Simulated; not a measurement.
**TiAl$_{3}$: opening a crack plane**

TiAl$_{3}$, Pm-3m, a = 3.956 Å. This isn't the usual stable structure of the compound. The program: r2SCAN, PAW, 500 eV, Γ-centred 12×12×4 mesh on 12 atoms, Gaussian smearing 0.15 eV; no spin polarisation. One cut on (100) per cell of 12 atoms is opened rigidly by x, between planes of Al+Ti and Al that stand 1.98 Å apart; y is the energy per area (15.647 Å², 1 eV/Å² = 16.02 J/m²).

| x (Å) | y (J/m²) |
| --- | --- |
| 0.00 | 0.000 |
| 0.25 | 0.222 |
| 0.50 | 0.713 |
| 1.00 | 1.811 |
| 2.00 | ? |
| 3.00 | 3.202 |
| 6.00 | 3.304 |

Q: Fit the universal binding curve y = W[1 − (1 + x/l) e^(−x/l)] to the other rows, give the peak stress, and predict the missing value.

A: Least squares gives W = 3.30 J/m² and l = 0.555 Å. The stress dy/dx peaks at x = l with W/(e l) = 21.9 GPa, for rigid faces. The last row already stands above W and still climbs, so W understates the work of separation. At x = 2.00: x/l = 3.604, y = 2.886 J/m². The run gave 2.905 J/m², so the fit is 0.019 J/m² too low, within the rms miss on the fitted rows (0.027 J/m²).

Cost: 8 runs of about 18 core-minutes in all, on Intel Xeon Platinum 8259CL (Skylake/Cascade Lake) (shared hosts).